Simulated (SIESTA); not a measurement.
## ZnAg in SIESTA: the effect of basis

ZnAg, a slab with vacuum:

```
CELL_PARAMETERS angstrom
2.87226 0.00000 0.00000
1.43571 2.48769 0.00000
0.00000 0.00000 26.04387
ATOMIC_POSITIONS crystal
Ag 0.33770 0.33770 0.28798
Zn 0.67398 0.67398 0.37279
Ag 0.34354 0.34354 0.45760
Zn 0.67981 0.67981 0.54240
Ag 0.34938 0.34938 0.62721
Zn 0.68565 0.68565 0.71202
```

Alike in all runs:

- Program: SIESTA 5.4.2
- Task: single point
- Functional: PBE
- Potentials or basis: PseudoDojo 0.4 standard (PBE files)
- Grid cutoff: 800 Ry
- Energy shift: 0.003 Ry
- k mesh: 8 × 8 × 1
- Occupations: fermi-dirac, width 0.05 eV
- Spin: no spin polarisation

| basis | largest force (eV/Å) |
| --- | --- |
| SZP | 0.26 |
| DZP | 0.56 |
| DZDP | ? |
| TZP | 0.49 |
| TZDP | 0.44 |

Q: What does the run with basis DZDP give?

A: Largest force 0.45 eV/Å.

Cost: 5 timed runs behind this (PBE single point; inputs of 6 atoms) needed 84 s to 3.4 min of wall time each (median 2.6 min), on one thread of Arm Neoverse V1. Launch command of the longest: `siesta < ZnAg.fdf > ZnAg.out 2>&1`. The hosts were shared with other jobs.
